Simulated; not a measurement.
Input and command of a calculation (plane waves; scalar-relativistic PAW potentials unless the input names others):

```yaml
crystal:
  lattice:
    - [3.5849383834, 0.0, 0.0]
    - [0.0, 3.5849383834, 0.0]
    - [0.0, 0.0, 3.5849383834]
  atoms:
    - { symbol: Ga, position: [0.0, 0.0, 0.0] }
    - { symbol: Ni, position: [0.5, 0.0, 0.5], spin: 0.31 }
    - { symbol: Ni, position: [0.0, 0.5, 0.5], spin: 0.31 }
    - { symbol: Ni, position: [0.5, 0.5, 0.0], spin: 0.31 }
basis:
  ecutwfc: 420
kpoints:
  mp_grid: { grid: [10, 10, 10] }
hamiltonian:
  xc: pbe
scf:
  occupations: { method: gaussian, width: 0.1 }
  max_iter: 75
output:
  forces: true
  eigenvalues: true
  stress: true
magnetization:
  spin_polarized: many
```

```bash
dft run input.yaml --threads 2 --pin off --max-ram 5120MiB --backend cpu --events-out ev --progress --plain --runs-dir out
```

Problem. What is wrong with this input?

Solution. The program refuses it, because of a value of the wrong type (magnetization.spin_polarized: true → "many"). With the sound run's settings it is accepted.

Abridged log:
```
Error: YAML parse error: error: line 25 column 19: invalid boolean (strict mode expects true/false)
  --> <input>:25:19
   |
23 |   stress: true
24 | magnetization:
25 |   spin_polarized: many
   |                   ^ invalid boolean (strict mode expects true/false)
```